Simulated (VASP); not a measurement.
SiC (Moissanite 3C):

```
CELL_PARAMETERS angstrom
0.00000 2.17900 2.17900
2.17900 0.00000 2.17900
2.17900 2.17900 0.00000
ATOMIC_POSITIONS crystal
Si 0.00000 0.00000 0.00000
C 0.75000 0.75000 0.75000
```

Program: VASP 6.6.1. Alike in all runs: task band structure; potentials or basis VASP PAW PBE potentials, release 64 (Si, C); no spin polarisation; cell as given; k mesh 5 × 5 × 5; cutoff (eV) 520; smearing fermi-dirac 0.05 eV; the mesh is coarse, so values aren't converged.

Question: Order these runs on this cell by their pressure, lowest first.
A. level SCAN0; grid for exact exchange (PRECFOCK) Fast
B. level r2SCAN50; grid for exact exchange (PRECFOCK) Fast
C. level B3LYP; grid for exact exchange (PRECFOCK) Normal
D. level r2SCANh; grid for exact exchange (PRECFOCK) Fast
E. level PBE-EpsX; grid for exact exchange (PRECFOCK) Fast; share of exact exchange 0.1429

Answer: B (-7.2 GPa), A (-4.2 GPa), D (-1.8 GPa), E (0.3 GPa), C (3.0 GPa).

Caveats: all runs use coarse meshes; an unscreened hybrid on a path of extra k points without a Coulomb cutoff has errors near the mesh points, so the bands along the path aren't reliable; the PAW data sets were made with another functional, which shifts forces and pressure a little.

Wall-clock times with 2 atoms in the input: r2SCANh band structure, 2.6 min; PBE-EpsX band structure, 2.6 min; SCAN0 band structure, 2.7 min; B3LYP band structure, 5.6 min; r2SCAN50 band structure, 5.8 min. They ran on one MPI rank of various Intel Xeon processors. Launch command: `mpirun -np 1 vasp_std > vasp.out`. This isn't a like-for-like benchmark. The hosts were shared, so the times are rough.
